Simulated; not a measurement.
**MnAu2: settings compared**

The input file (plane waves):

```yaml
crystal:
  lattice:
    - [0.0, 3.416753, 0.0]
    - [3.416753, 0.0, 0.0]
    - [1.708376, 1.708376, -4.364665]
  atoms:
    - { symbol: Mn, position: [0.0, 0.0, 0.0] }
    - { symbol: Au, position: [0.35, 0.35, 0.3] }
    - { symbol: Au, position: [0.65, 0.65, 0.7] }
  symmetry: { tolerance: 0.0003 }
kpoints:
  mp_grid: { grid: [6, 6, 6], shift: [0, 0, 0] }
magnetization:
  spin_polarized: false
scf:
  occupations: { method: fermi_dirac }
hamiltonian:
  pseudopotentials: { kind: paw }
  xc: pbe
basis:
  ecutwfc: 420
output:
  forces: true
  stress: true
  eigenvalues: true
relax:
  max_steps: 40
  cell: {}
```

Run with:

```bash
dft run input.yaml --threads 1 --pin off --max-ram 2560MiB --backend cpu --events-out ev --progress --plain --runs-dir out
```

Origin of the cell: a database entry, scaled a little.

The smearing width isn't typed, so it takes its default of 0.1 eV.

Output of this run (shortened):

```
Pseudopotentials: kind: paw
Pseudopotential: Mn, paw, valence charge 15, recommended cutoff 420 eV (normal), Mn.paw
Pseudopotential: Au, paw, valence charge 19, recommended cutoff 420 eV (normal), Au.paw
Functional definition: PBE
  exchange = pbe_x(kappa = kappa, mu = beta*pi^2/3)
  correlation = pbe_c(beta = beta)
Crystal: 3 atoms, lattice volume = 50.954 Å³
Basis set: ecut = 420 eV, 1015 PW (Γ), exchange–correlation on 48×48×72 points (8 copies of the dense FFT grid, shifted against one another)
Bands: 32, of which v1, the nominal top of the filled ones, is band 27 counted from 1 (26 counted from 0)
Symmetry: 16 space group operations
Space group: I4/mmm (ITA 139), of the structure as read, at distance tolerance 1.1e-3 Å
k-points: 30 of 216
[… 4 lines left out …]
Initial density: superposition of atomic densities (neutral atoms: chi_scale 0, normalization atom), corrected by the library's trained network
Functional: x = pbe(κ = 0.804, μ = 0.219515), c = pbe(β = 0.066725)
SCF iter   1: F=—  HF=-30195.779731 eV  Δρ=6.94e-3  dr2=7.53e-3
SCF iter   2: F=—  HF=-30195.781322 eV  Δρ=3.74e-3  dr2=2.26e-3
SCF iter   3: F=—  HF=-30195.781587 eV  Δρ=8.19e-4  dr2=1.42e-4
SCF iter   4: F=—  HF=-30195.781584 eV  Δρ=6.45e-4  dr2=7.46e-5
SCF iter   5: F=—  HF=-30195.781563 eV  Δρ=1.75e-4  dr2=1.11e-5
SCF iter   6: F=—  HF=-30195.781562 eV  Δρ=4.16e-5  dr2=1.19e-6
SCF iter   7: F=-30195.781562 eV  HF=-30195.781562 eV  Δρ=6.34e-6  dr2=2.31e-8
relax step   1: F+E_penalty+E_count = -30195.781562 eV  Δ(F+E_penalty+E_count) = +0.000e0 eV  max|allowed force component| = 1.449e0 eV/Å  Δτ_max = 0.0000 Å  P = -7.573 GPa  Ω = 50.954 Å³  (7 […]
relax step   2: F+E_penalty+E_count = -30195.749182 eV  Δ(F+E_penalty+E_count) = +3.238e-2 eV  max|allowed force component| = 1.723e0 eV/Å  Δτ_max = 0.1738 Å  P = +16.135 GPa  Ω = 43.974 Å³ […]
relax step   3: F+E_penalty+E_count = -30196.010089 eV  Δ(F+E_penalty+E_count) = -2.285e-1 eV  max|allowed force component| = 3.025e-1 eV/Å  Δτ_max = 0.0719 Å  P = -2.648 GPa  Ω = 48.184 Å³ […]
relax step   4: F+E_penalty+E_count = -30196.024217 eV  Δ(F+E_penalty+E_count) = -1.413e-2 eV  max|allowed force component| = 2.385e-2 eV/Å  Δτ_max = 0.0161 Å  P = -0.009 GPa  Ω = 47.306 Å³ […]
relax step   5: F+E_penalty+E_count = -30196.024562 eV  Δ(F+E_penalty+E_count) = -3.450e-4 eV  max|allowed force component| = 2.704e-2 eV/Å  Δτ_max = 0.0018 Å  P = -0.211 GPa  Ω = 47.351 Å³ […]
[… 17 lines left out …]
relax step  23: F+E_penalty+E_count = -30196.329788 eV  Δ(F+E_penalty+E_count) = -4.463e-5 eV  max|allowed force component| = 1.419e-3 eV/Å  Δτ_max = 0.0011 Å  P = -0.003 GPa  Ω = 46.988 Å³ […]
relax step  24: F+E_penalty+E_count = -30196.331309 eV  Δ(F+E_penalty+E_count) = -1.521e-3 eV  max|allowed force component| = 1.803e-3 eV/Å  Δτ_max = 0.0000 Å  P = +0.088 GPa  Ω = 46.988 Å³  stress off target by 2.57e-1 GPa […]
relax step  25: F+E_penalty+E_count = -30196.331518 eV  Δ(F+E_penalty+E_count) = -2.090e-4 eV  max|allowed force component| = 7.115e-4 eV/Å  Δτ_max = 0.0004 Å  P = +0.026 GPa  Ω = 47.008 Å³ […]
relax step  26: F+E_penalty+E_count = -30196.331544 eV  Δ(F+E_penalty+E_count) = -2.604e-5 eV  max|allowed force component| = 1.902e-4 eV/Å  Δτ_max = 0.0002 Å  P = +0.002 GPa  Ω = 47.017 Å³ […]
relax step  27: F+E_penalty+E_count = -30196.331556 eV  Δ(F+E_penalty+E_count) = -1.237e-5 eV  max|allowed force component| = 2.314e-4 eV/Å  Δτ_max = 0.0000 Å  P = +0.001 GPa  Ω = 47.017 Å³  stress off target by 2.54e-3 GPa […]
SCF 27 converged in 10 iterations: F = -30196.331556 eV  dr2 = 5.70e-17
basis re-selected at this cell: Δ(F+E_penalty+E_count) = -1.237e-5 eV, ΔP = -0.001 GPa vs the last step (what re-selecting the basis moved, of the pressure what is left beyond the Pulay corre […]
SCF converged after 10 iterations
Free energy (F): -30196.331556 eV
Harris-Foulkes:  -30196.331556 eV  (|F-HF|=7.28e-12)
Internal energy: -30196.130621 eV  (E = F + TS)
E sigma→0 (E₀):  -30196.231088 eV
Entropy (-TS):   -0.200935 eV (-66.978 meV/atom)
Fermi energy:    19.620264 eV
--- Per-component energies (eV) ---
  E_band       = -627.841686
  E_kinetic    = 1513.549425
  E_local      = -5190.987575  (includes V_loc(G=0)·N_el)
  E_nonlocal   = 387.634478
  E_hartree    = 2189.186105
  E_xc         = -570.180225
  E_vxc        = -696.714553  (∫ρ·V_xc dr)
  E_paw        = -20711.582995  (= ΣΔE_a)
  E_vpaw       = -1019.698420  (= ΣTr[D̂ρ^β])
  E_aug_tail   = 0.002750  (compensation charges beyond the density's cutoff)
  E_ewald      = -7813.752584
  E_smearing   = -0.200935  (= −TS)
  Σ components = -30196.331556   (vs F -30196.331556, Δ=0.00e0)
--- Forces (eV/Å), atoms counted from 1 ---
  atom   1  Mn     0.000000     0.000000     0.000000
  atom   2  Au    -0.000000    -0.000000    -0.000231
  atom   3  Au     0.000000     0.000000     0.000231
  max |Σ_I F_I| component: 0.0 eV/Å
--- Stress (GPa, compression-positive) ---
        0.000978      -0.000000       0.000000
       -0.000000       0.000978       0.000000
        0.000000       0.000000       0.002539
  P = ⅓ Tr σ = 0.0015 GPa (0.015 kbar)
--- Relaxed structure (24 steps of the walk, 22 accepted, 3 SCFs on fresh bases) ---
  F+E_penalty+E_count = -30196.331556 eV   max|allowed force component| = 2.314e-4 eV/Å   (the final SCF, on the basis selected at the relaxed cell)
  cell:  # Å, volume = 47.0169 Å³
    - [-4.544e-15, 2.820877, -1.615e-7]
    - [2.820877, -4.544e-15, -1.615e-7]
    - [1.410438, 1.410438, -5.908618]
  atoms:
    - { symbol: Mn, position: [5.972e-19, 5.972e-19, -1.194e-18] }
    - { symbol: Au, position: [0.346004, 0.346004, 0.307991] }
    - { symbol: Au, position: [0.653996, 0.653996, 0.692009] }
```

The same input was run again with these changes:

1. `scf.algorithm` default → density_mixing
2. `crystal.symmetry` { tolerance: 0.0003 } → { detect: false }; `hamiltonian.hubbard` default → { sites: [{ species: Au, l: d, u_eff: 2.0 }], double_counting: amf }
3. `basis.ecutwfc` 420 → "44.1 Ry"; `scf.algorithm` default → direct_min
4. `scf.mixing_beta` default → 400; `scf.max_iter` default → 75

```csv
run,end,SCF iterations,volume (Å³/atom),max force component (eV/Å),gap on mesh (eV),moment (μB),ΔE(σ→0) (meV/atom)
base,converged,199,15.67,0.000,none,–,0
1,converged,199,15.67,0.000,none,–,0.00
2,converged,213,15.67,0.001,none,–,–
3,converged,122,15.67,0.000,none,–,-1.42
4,input refused,0,–,–,–,–,–
```

Energies are compared only where functional, datasets, charge and starting cell are the same.

Caveats of the base run: no spin polarisation, so a magnetic state may lie lower; no spin-orbit coupling, though heavy elements are present; the k mesh is coarse if the cell is a metal; the relaxation held the start's symmetry, so the end may be a saddle point.

Run 2: the displaced walk ended near the symmetry of the start; the program displaced the start to leave a saddle point.

Time of the base run: 56 s on 1 thread of AMD EPYC 7R13 Processor (Zen 3), on a shared host, peak memory 0.43 GiB, from the program's own first density.
